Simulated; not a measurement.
## ZnPt: computed properties

These are results of DFT PBEsol, scalar-relativistic, plane waves, PAW, not measurements.

Cutoff 420 eV; k points 14×14×12 on the computed 2-atom cell (Γ-centred); Gaussian smearing, width 0.10 eV; no spin polarisation.

The structure is relaxed at this level of theory with its symmetry kept. Whether it is the stable form of this composition wasn't checked.

```xyz
2
Lattice="2.8358 0.0000 0.0000 0.0000 2.8358 0.0000 0.0000 0.0000 3.4699" Properties=species:S:1:pos:R:3 pbc="T T T"
Zn    1.4179    1.4179    1.7350
Pt    0.0000    0.0000    0.0000
```

Formation energy from the elements' standard states (uncorrected)?

-0.570 eV/atom.

Density of states at the Fermi level?

0.44 states/eV per cell.

Bulk modulus?

203 GPa.

Its pressure derivative?

5.2.

Bader charges (e)?

Zn (1 in the cell) 0.61, Pt (1 in the cell) -0.61.

Spin-orbit coupling is left out, which matters for the bands of heavy elements.

Cost: 9 runs of about 4.5 core-minutes in all, on Arm Neoverse V1 (shared hosts).